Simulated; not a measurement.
Relax this structure to zero stress and force, keeping its symmetry:

```yaml
crystal:
  lattice:
    - [-2.10255, 2.10255, 5.49731]
    - [2.10255, -2.10255, 5.49731]
    - [2.10255, 2.10255, -5.49731]
  atoms:
    - { symbol: Sr, position: [0.00000, 0.00000, 0.00000] }
    - { symbol: Cu, position: [0.25000, 0.75000, 0.50000] }
    - { symbol: Cu, position: [0.75000, 0.25000, 0.50000] }
    - { symbol: As, position: [0.62917, 0.62917, 0.00000] }
    - { symbol: As, position: [0.37083, 0.37083, 0.00000] }
```

Theory: DFT LDA, scalar-relativistic, plane waves, PAW.

Cutoff 420 eV; k points 12×12×12 on the computed 5-atom cell (Γ-centred); Gaussian smearing, width 0.10 eV; no spin polarisation.

Question: What does it relax to?

Answer: The volume goes down by 1.64 Å³/atom to 17.80 Å³/atom, and the energy falls by 37.2 meV/atom. Final structure:
Space group I4/mmm (No. 139). a = 4.080 Å, b = 4.080 Å, c = 10.691 Å, α = 90.00°, β = 90.00°, γ = 90.00°
```json
{"atom": "Sr", "site": "2a", "symmetry": "4/mmm", "x": "0.0000", "y": "0.0000", "z": "0.0000"}
{"atom": "Cu", "site": "4d", "symmetry": "-4m2", "x": "0.5000", "y": "0.0000", "z": "0.2500"}
{"atom": "As", "site": "4e", "symmetry": "4mm", "x": "0.5000", "y": "0.5000", "z": "0.1293"}
```

Course of the relaxation (steps run on the plane waves of an earlier cell, and the basis is chosen afresh near the end, so energy and pressure can step there; trial steps that raised the energy were taken back; energies are free energies):

```json
{"step": "1", "E − E_final (meV/atom)": "37.2", "largest force component (eV/Å)": "0.332", "P (GPa)": "-6.64", "V (Å³/atom)": "19.44"}
{"step": "2", "E − E_final (meV/atom)": "3.1", "largest force component (eV/Å)": "0.418", "P (GPa)": "-0.30", "V (Å³/atom)": "17.74"}
{"step": "3", "E − E_final (meV/atom)": "-0.2", "largest force component (eV/Å)": "0.106", "P (GPa)": "-0.24", "V (Å³/atom)": "17.81"}
{"step": "4", "E − E_final (meV/atom)": "-0.4", "largest force component (eV/Å)": "0.003", "P (GPa)": "0.05", "V (Å³/atom)": "17.78"}
{"step": "5", "E − E_final (meV/atom)": "-0.4", "largest force component (eV/Å)": "0.002", "P (GPa)": "0.04", "V (Å³/atom)": "17.78"}
{"step": "6", "E − E_final (meV/atom)": "-0.4", "largest force component (eV/Å)": "0.001", "P (GPa)": "0.00", "V (Å³/atom)": "17.80"}
{"step": "7", "E − E_final (meV/atom)": "0.0", "largest force component (eV/Å)": "0.000", "P (GPa)": "-0.01", "V (Å³/atom)": "17.80"}
```

Run time: a run of the LDA cell relaxation behind this (5 atoms in its input) needed 2.5 min of wall time on 2 threads of Arm Neoverse V2, with a peak memory of 0.77 GiB. The command was `dft run input.yaml --threads 2 --pin off --max-ram 5120MiB --backend cpu --events-out ev --progress --plain --runs-dir out`. The host was shared, and the program was a development build.
